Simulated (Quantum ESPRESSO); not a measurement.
Input of a Quantum ESPRESSO 7.5 run:

File pw.in:

```
&CONTROL
  calculation = 'scf'
  prefix = 'pwscf'
  outdir = './tmp'
  pseudo_dir = './pseudo'
  tprnfor = .true.
  tstress = .true.
  disk_io = 'low'
/
&SYSTEM
  ibrav = 0
  nat = 2
  ntyp = 2
  ecutwfc = 75
  nbnd = 14
  input_dft = 'revpbe'
  occupations = 'smearing'
  smearing = 'fd'
  degauss = 0.00367493
/
&ELECTRONS
  conv_thr = 4d-10
  electron_maxstep = 120
  mixing_beta = 0.5
/
ATOMIC_SPECIES
As    74.9216 As_ONCV_PBE-1.2.upf
Al    26.9815 Al_ONCV_PBE-1.2.upf
CELL_PARAMETERS angstrom
   0.0000000000    2.8304000000    2.8304000000
   2.8304000000    0.0000000000    2.8304000000
   2.8304000000    2.8304000000    0.0000000000
ATOMIC_POSITIONS crystal
As     0.7500000000    0.7500000000    0.7500000000
Al     0.0000000000    0.0000000000    0.0000000000
K_POINTS automatic
8 8 8 0 0 0
```

Contents of bands.in:

```
&CONTROL
  calculation = 'bands'
  prefix = 'pwscf'
  outdir = './tmp'
  pseudo_dir = './pseudo'
  disk_io = 'low'
  verbosity = 'high'
/
&SYSTEM
  ibrav = 0
  nat = 2
  ntyp = 2
  ecutwfc = 75
  nbnd = 14
  input_dft = 'revpbe'
  occupations = 'smearing'
  smearing = 'fd'
  degauss = 0.00367493
/
&ELECTRONS
  conv_thr = 1d-08
  electron_maxstep = 120
  mixing_beta = 0.5
  diago_full_acc = .true.
  startingwfc = 'random'
/
ATOMIC_SPECIES
As    74.9216 As_ONCV_PBE-1.2.upf
Al    26.9815 Al_ONCV_PBE-1.2.upf
CELL_PARAMETERS angstrom
   0.0000000000    2.8304000000    2.8304000000
   2.8304000000    0.0000000000    2.8304000000
   2.8304000000    2.8304000000    0.0000000000
ATOMIC_POSITIONS crystal
As     0.7500000000    0.7500000000    0.7500000000
Al     0.0000000000    0.0000000000    0.0000000000
K_POINTS crystal
60
 0.0000000000  0.0000000000  0.0000000000 1
 0.0625000000  0.0000000000  0.0625000000 1
 0.1250000000  0.0000000000  0.1250000000 1
 0.1875000000  0.0000000000  0.1875000000 1
 0.2500000000  0.0000000000  0.2500000000 1
 0.3125000000  0.0000000000  0.3125000000 1
 0.3750000000  0.0000000000  0.3750000000 1
 0.4375000000  0.0000000000  0.4375000000 1
 0.5000000000  0.0000000000  0.5000000000 1
 0.5000000000  0.0625000000  0.5625000000 1
 0.5000000000  0.1250000000  0.6250000000 1
 0.5000000000  0.1875000000  0.6875000000 1
 0.5000000000  0.2500000000  0.7500000000 1
 0.4375000000  0.3125000000  0.7500000000 1
 0.3750000000  0.3750000000  0.7500000000 1
 0.3375000000  0.3375000000  0.6750000000 1
 0.3000000000  0.3000000000  0.6000000000 1
 0.2625000000  0.2625000000  0.5250000000 1
 0.2250000000  0.2250000000  0.4500000000 1
 0.1875000000  0.1875000000  0.3750000000 1
 0.1500000000  0.1500000000  0.3000000000 1
 0.1125000000  0.1125000000  0.2250000000 1
 0.0750000000  0.0750000000  0.1500000000 1
 0.0375000000  0.0375000000  0.0750000000 1
 0.0000000000  0.0000000000  0.0000000000 1
 0.0625000000  0.0625000000  0.0625000000 1
 0.1250000000  0.1250000000  0.1250000000 1
 0.1875000000  0.1875000000  0.1875000000 1
 0.2500000000  0.2500000000  0.2500000000 1
 0.3125000000  0.3125000000  0.3125000000 1
 0.3750000000  0.3750000000  0.3750000000 1
 0.4375000000  0.4375000000  0.4375000000 1
 0.5000000000  0.5000000000  0.5000000000 1
 0.5250000000  0.4500000000  0.5250000000 1
 0.5500000000  0.4000000000  0.5500000000 1
 0.5750000000  0.3500000000  0.5750000000 1
 0.6000000000  0.3000000000  0.6000000000 1
 0.6250000000  0.2500000000  0.6250000000 1
 0.5833333333  0.2500000000  0.6666666667 1
 0.5416666667  0.2500000000  0.7083333333 1
 0.5000000000  0.2500000000  0.7500000000 1
 0.5000000000  0.2857142857  0.7142857143 1
 0.5000000000  0.3214285714  0.6785714286 1
 0.5000000000  0.3571428571  0.6428571429 1
 0.5000000000  0.3928571429  0.6071428571 1
 0.5000000000  0.4285714286  0.5714285714 1
 0.5000000000  0.4642857143  0.5357142857 1
 0.5000000000  0.5000000000  0.5000000000 1
 0.4821428571  0.4821428571  0.5357142857 1
 0.4642857143  0.4642857143  0.5714285714 1
 0.4464285714  0.4464285714  0.6071428571 1
 0.4285714286  0.4285714286  0.6428571429 1
 0.4107142857  0.4107142857  0.6785714286 1
 0.3928571429  0.3928571429  0.7142857143 1
 0.3750000000  0.3750000000  0.7500000000 1
 0.6250000000  0.2500000000  0.6250000000 1
 0.5937500000  0.1875000000  0.5937500000 1
 0.5625000000  0.1250000000  0.5625000000 1
 0.5312500000  0.0625000000  0.5312500000 1
 0.5000000000  0.0000000000  0.5000000000 1
```

Potentials or basis: SG15 PBE 1.2.

The run is started by

```sh
$ OMP_NUM_THREADS=1 pw.x -in pw.in > pw.out
$ OMP_NUM_THREADS=1 pw.x -in bands.in > bands.out
```

Problem. What does it give for the pressure?

Solution. 3.8 GPa.

Problem. What does it give for the band gap on the k mesh?

Solution. 1.50 eV, indirect (least direct gap 2.14 eV).

Problem. What does it give for the band gap along the path?

Solution. 1.50 eV, indirect (least direct gap 2.14 eV).

Levels at the corners of the path, in eV from the valence-band top:
```csv
point,band 5,band 6,band 7,band 8,band 9,band 10,band 11,band 12,band 13
Γ,-11.83,0.00,0.00,0.00,2.14,4.34,4.34,4.34,9.08
X,-9.88,-5.37,-2.16,-2.16,1.50,2.39,10.41,10.41,11.83
W,-9.85,-5.03,-3.15,-2.80,4.38,5.70,5.77,6.15,10.70
K,-9.91,-5.12,-3.39,-1.79,2.31,5.04,8.23,8.41,8.82
Γ,-11.83,0.00,0.00,0.00,2.14,4.34,4.34,4.34,9.08
L,-10.42,-5.52,-0.82,-0.82,2.23,4.73,4.73,7.85,11.31
U,-9.91,-5.12,-3.39,-1.79,2.31,5.04,8.23,8.41,8.82
W,-9.85,-5.03,-3.15,-2.80,4.38,5.70,5.77,6.15,10.70
L,-10.42,-5.52,-0.82,-0.82,2.23,4.73,4.73,7.85,11.31
K,-9.91,-5.12,-3.39,-1.79,2.31,5.04,8.23,8.41,8.82
U,-9.91,-5.12,-3.39,-1.79,2.31,5.04,8.23,8.41,8.82
X,-9.88,-5.37,-2.16,-2.16,1.50,2.39,10.41,10.41,11.83
```

Caveat: the potentials were made for another functional, which shifts forces and pressure. As with any semilocal functional, this revPBE gap is likely too small.

Cost: the revPBE band structure behind this (2 atoms in its input) took 59 s on one thread of Intel Xeon Platinum 8223CL (Skylake/Cascade Lake). The host was shared with other jobs, which can slow a run.
